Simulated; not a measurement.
A plane-wave DFT run (scalar-relativistic PAW potentials unless the input names others): input and command.

```yaml
crystal:
  lattice:
    - [-3.0234565511, 0.0, 0.0]
    - [0.0, -3.0234565511, 0.0]
    - [0.0, 0.0, 13.1616878195]
  atoms:
    - { symbol: Ta, position: [0.5, 0.5, 0.0643259412] }
    - { symbol: Ta, position: [0.5, 0.5, 0.3216811771] }
    - { symbol: Ta, position: [0.5, 0.5, 0.5790364129] }
    - { symbol: Ru, position: [1.0, 0.0, 0.7077140309] }
    - { symbol: Ru, position: [1.0, 0.0, 0.1930035591] }
    - { symbol: Ru, position: [1.0, 0.0, 0.450358795] }
basis:
  ecutwfc: 420
kpoints:
  mp_grid: { grid: [19, 19, 6] }
hamiltonian:
  xc: pbesol
scf:
  occupations: { method: gaussian, width: 0.15 }
  convergence: { dr2_threshold: 0.0 }
  max_iter: 80
output:
  forces: true
  eigenvalues: true
  stress: true
```

```bash
dft run input.yaml --threads 2 --pin off --max-ram 5120MiB --backend cpu --events-out ev --progress --plain --runs-dir out
```

**Question.** Will this input run?

**Answer.** The program refuses it, because of an SCF threshold below what rounding errors let most runs reach (scf.convergence.dr2_threshold: not typed → 0.0). Without that key it is accepted.

Abridged log:
```
Error: invalid value for `scf.convergence.dr2_threshold`: must be finite and > 0; got 0 eV
```